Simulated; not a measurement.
**Al2Pt: competing structures**

Level of theory: DFT PBE, scalar-relativistic, plane waves, PAW. All cells share a 420 eV cutoff and Γ-centred k meshes spaced at most 0.3 Å⁻¹ (0.19 for metals, 2π included).

All energies are static (0 K, no zero-point motion). The comparison covers the computed candidates alone. For metals, differences of a few meV/atom aren't resolved. Spin–orbit coupling is left out. No run is spin-polarised.

```
#                            started from       space group  atoms  V (Å³/atom)  ΔE (meV/atom)  gap on mesh (eV)
1                           database cell   Fm-3m (No. 225)      3         17.5              0              0.00
2  sites of a reported YCd2 cell, changed   P-3m1 (No. 164)      3         15.7            435              0.00
3          sites of a reported TbCd2 cell  P6/mmm (No. 191)      3         15.7            662              0.00
```

The lowest structure: Space group Fm-3m (No. 225), cubic, a = 5.946 Å. Al has 4 Pt at 2.57 Å and 6 Al at 2.97 Å; Pt is coordinated by 8 Al at 2.57 Å. Its energy against the elements is -0.88 eV/atom. Energies over the elements count from the lowest elemental structures computed at the same level, with no empirical corrections.

```cif
data_structure
_symmetry_space_group_name_H-M 'Fm-3m'
_symmetry_Int_Tables_number 225
_cell_length_a 5.9462
_cell_length_b 5.9462
_cell_length_c 5.9462
_cell_angle_alpha 90.000
_cell_angle_beta 90.000
_cell_angle_gamma 90.000
_cell_volume 210.24
loop_
_atom_site_label
_atom_site_type_symbol
_atom_site_symmetry_multiplicity
_atom_site_Wyckoff_symbol
_atom_site_fract_x
_atom_site_fract_y
_atom_site_fract_z
_atom_site_occupancy
Al1 Al 8 c 0.25000 0.75000 0.75000 1
Pt1 Pt 4 a 0.00000 0.00000 0.00000 1
```

The second: Space group P-3m1 (No. 164), trigonal, a = 4.363 Å, c = 2.862 Å. Al is coordinated by 3 Pt at 2.61 Å, 8 Al at 2.86–2.92 Å and 3 Pt at 3.32 Å; around Pt lie 6 Al at 2.61 Å, 2 Pt at 2.86 Å and 6 Al at 3.32 Å.

(1) Which structure would take over first under pressure, if all were incompressible?

Answers

(1) Number 2, P-3m1 (No. 164), has the least ΔE/ΔV: 435 meV/atom over 17.52 − 15.73 Å³/atom, about 39 GPa. This crude estimate ignores compression.

Run times: 9 of the runs behind this took 1.9 to 55 s of wall time each (median 19 s), on 1 to 4 threads of AMD EPYC 7R43 (Zen 3) or Arm Neoverse V1 (where recorded). Launch command of the longest: `dft run input.yaml --threads 1 --pin off --max-ram 2560MiB --backend cpu --events-out ev --progress --plain --runs-dir out`. Some hosts were shared with other jobs. The program was a development build.
